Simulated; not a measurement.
A run of the program is set up as follows.

input.yaml

```yaml
crystal:
  lattice:
    - [0.0, 3.245, 3.245]
    - [3.245, 0.0, 3.245]
    - [3.245, 3.245, 0.0]
  atoms:
    - { symbol: La, position: [0.0, 0.0, 0.0] }
    - { symbol: Sb, position: [0.5, 0.5, 0.5] }
hamiltonian:
  xc: r2scan
  pseudopotentials: { kind: paw }
  hubbard: { sites: [{ species: La, l: f, u_eff: 2.0 }] }
kpoints:
  mp_grid: { grid: [7, 7, 7] }
scf:
  occupations: { method: fermi_dirac, width: 0.05 }
output:
  forces: true
  stress: true
  eigenvalues: true
  write_density: true
  write_potential: true
  elf: true
  volumetric_format: npy
relax:
  f_tol: 0.01
  max_steps: 40
  cell: { stress_tol: 0.05 }
```

Potentials or basis: built-in PAW.

Command:

```sh
$ dft run input.yaml --threads 2 --pin off --max-ram 5632MiB --backend cpu --events-out ev --progress --plain --runs-dir out
```

(1) What does it give for the relaxed volume?

(2) What does it give for the relaxed cell?

Answers

(1) 35.41 Å³/atom.

(2) a = 4.644 Å, b = 4.644 Å, c = 4.644 Å, α = 60.00°, β = 60.00°, γ = 60.00°.

Caveat: the magnetic or orbital state may not be the lowest; U without spin polarisation on a metal has little footing; the PAW data sets come from PBE, with cores solved anew for the run's functional, which leaves a small shift of forces and pressure; the U is typed as a test and isn't derived for this compound.

Time and hardware: the r2SCAN+U cell relaxation behind this (2 atoms in its input) took 17 s (wall time) on 2 threads of Arm Neoverse V1, with a peak memory of 0.6 GiB. The host was shared with other jobs. The program was a development build.
